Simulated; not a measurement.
A run on WO2 that went wrong

Someone meant to compute WO2 with PBE, plane waves and PAW and wrote this input.

```yaml
crystal:
  lattice:
    - [4.86, 0.0, 0.0]
    - [0.0, 4.86, 0.0]
    - [0.0, 0.0, 2.77]
  atoms:
    - { symbol: W, position: [0.0, 0.0, 0.0] }
    - { symbol: W, position: [0.5, 0.5, 0.5] }
    - { symbol: O, position: [0.3, 0.3, 0.0] }
    - { symbol: O, position: [0.2, 0.8, 0.5] }
    - { symbol: O, position: [0.7, 0.7, 0.0] }
    - { symbol: O, position: [0.8, 0.2, 0.5] }
basis:
  ecutwfc: 130
kpoints:
  mp_grid: { grid: [8, 8, 12] }
hamiltonian:
  xc: pbe
scf:
  occupations: { method: gaussian, width: 0.1 }
  max_iter: 73
output:
  forces: true
  stress: true
  eigenvalues: true
```

Command:

```bash
dft run input.yaml --threads 1 --pin off --max-ram 2560MiB --backend cpu --events-out ev --progress --plain --runs-dir out
```

The program printed (HF is the Harris–Foulkes energy, dr2 the density residual in eV):

```text
Warning: basis.ecutwfc = 130 eV is below the records' recommended 420 eV, and the density's cutoff is lower with it unless basis.ecutrho_ratio is high enough to keep the records' density cutoff: compare with a run at a higher cutoff
Pseudopotential: W, paw, valence charge 14, recommended cutoff 420 eV (normal)
Pseudopotential: O, paw, valence charge 6, recommended cutoff 420 eV (normal)
Crystal: 6 atoms, lattice volume = 65.426 Å³
Basis set: ecut = 130 eV, 233 PW (Γ), exchange–correlation on 40×40×24 points (8 copies of the dense FFT grid, shifted against one another)
Bands: 32, of which v1, the nominal top of the filled ones, is band 26 counted from 1 (25 counted from 0)
Symmetry: 16 space group operations
Space group: P42/mnm (ITA 136), of the structure as read, at distance tolerance 4.0e-5 Å
k-points: 105 of 768
Initial density: superposition of atomic densities, corrected by the library's trained network
SCF iter   1: HF=-22883.462375 eV  Δρ=4.61e-1  dr2=7.15e1
SCF iter   2: HF=-22849.689500 eV  Δρ=1.40e-1  dr2=9.78e0
SCF iter   3: HF=-22846.384316 eV  Δρ=1.26e-2  dr2=7.22e-2
SCF iter   4: HF=-22846.369958 eV  Δρ=4.08e-3  dr2=9.29e-3
SCF iter   5: HF=-22846.367156 eV  Δρ=3.85e-4  dr2=8.16e-5
SCF iter   6: HF=-22846.359072 eV  Δρ=9.67e-5  dr2=3.50e-6
SCF iter   7: HF=-22846.359073 eV  Δρ=1.72e-5  dr2=1.19e-7
SCF iter   8: F=-22846.359073 eV  HF=-22846.359073 eV  Δρ=2.58e-6  dr2=2.58e-9
SCF 1 converged in 8 iterations: F = -22846.359073 eV  dr2 = 2.58e-9
SCF converged after 8 iterations
Free energy (F): -22846.359073 eV
E sigma→0 (E₀):  -22846.353182 eV
Entropy (-TS):   -0.011781 eV (-1.964 meV/atom)
Fermi energy:    16.741643 eV
--- Forces (eV/Å), atoms counted from 1 ---
  atom   1  W      0.00000000    -0.00000000     0.00000000
  atom   2  W      0.00000000     0.00000000     0.00000000
  atom   3  O     -1.53831081    -1.53831081     0.00000000
  atom   4  O      1.53831081    -1.53831081     0.00000000
  atom   5  O      1.53831081     1.53831081     0.00000000
  atom   6  O     -1.53831081     1.53831081     0.00000000
--- Stress (GPa, compression-positive) ---
       26.975343       0.000000       0.000000
        0.000000      26.975343       0.000000
        0.000000       0.000000      20.077513
  P = ⅓ Tr σ = 24.6761 GPa (246.761 kbar)
```

Task: Which fault does the input hold?
A. A functional's name that the program doesn't know
B. A charge on a gapped cell under fixed occupations
C. A cutoff far under the potentials' need
D. Cartesian positions typed as fractional ones
E. An unconverged density accepted at the iteration limit

Result: C. The plane waves can't represent the pseudo-wavefunctions. The cure is the recommended cutoff.

Mended input, as a difference (which also takes the iteration limit of the reference run):

```diff
 basis:
-  ecutwfc: 130
+  ecutwfc: 420
 scf:
-  max_iter: 73
```

Result of the mended run: no gap, a largest force of 3.620 eV/Å. The faulty run's energy lay 32.20 eV per atom higher.

The mended run took 15 s on 1 thread of Intel(R) Xeon(R) Platinum 8259CL CPU @ 2.50GHz (Skylake/Cascade Lake), on a shared host, peak memory 0.65 GiB.